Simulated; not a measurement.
Set up this calculation, as the native input.

- Task: band structure
- Functional: PBE
- Potentials or basis: all-electron LAPW, scalar-relativistic
- Cutoff: 218 eV (chosen from the basis error)
- Basis error allowed: 0.001 eV/atom
- k mesh: 8 × 8 × 8
- Occupations: fermi-dirac, width 0.05 eV
- Spin: no spin polarisation

AlP:

```
CELL_PARAMETERS angstrom
0.00000 2.72550 2.72550
2.72550 0.00000 2.72550
2.72550 2.72550 0.00000
ATOMIC_POSITIONS crystal
P 0.75000 0.75000 0.75000
Al 0.00000 0.00000 0.00000
```

One way to write it, as run:

input.yaml

```yaml
crystal:
  lattice:
    - [0.0, 2.7255, 2.7255]
    - [2.7255, 0.0, 2.7255]
    - [2.7255, 2.7255, 0.0]
  atoms:
    - { symbol: P, position: [0.75, 0.75, 0.75] }
    - { symbol: Al, position: [0.0, 0.0, 0.0] }
kpoints:
  mp_grid: { grid: [8, 8, 8] }
  band_path:
    path:
      - [0.0, 0.0, 0.0]
      - [0.5, 0.0, 0.5]
      - [0.5, 0.25, 0.75]
      - [0.375, 0.375, 0.75]
      - [0.0, 0.0, 0.0]
      - [0.5, 0.5, 0.5]
      - [0.625, 0.25, 0.625]
      - [0.5, 0.25, 0.75]
    npoints: 10
scf:
  occupations: { method: fermi_dirac, width: 0.05 }
hamiltonian:
  xc: pbe
  pseudopotentials: { kind: all_electron, lapw: { basis_error: 0.001 } }
output:
  forces: true
  stress: true
  eigenvalues: true
```

Potentials or basis: all-electron LAPW, scalar-relativistic.

Launch:

```bash
$ dft run input.yaml --threads 1 --pin off --max-ram 3072MiB --backend cpu --events-out ev --progress --plain --runs-dir out
```

Results of the run:

```json
{
 "Pressure": "2.7 GPa",
 "Band gap on the k mesh": "1.57 eV, indirect (least direct gap 3.34 eV)",
 "Band gap along the path": "1.57 eV, indirect (least direct gap 3.34 eV)"
}
```

Wall time 8.3 s on 1 thread of Arm Neoverse V1 (shared host), peak memory 0.23 GiB.
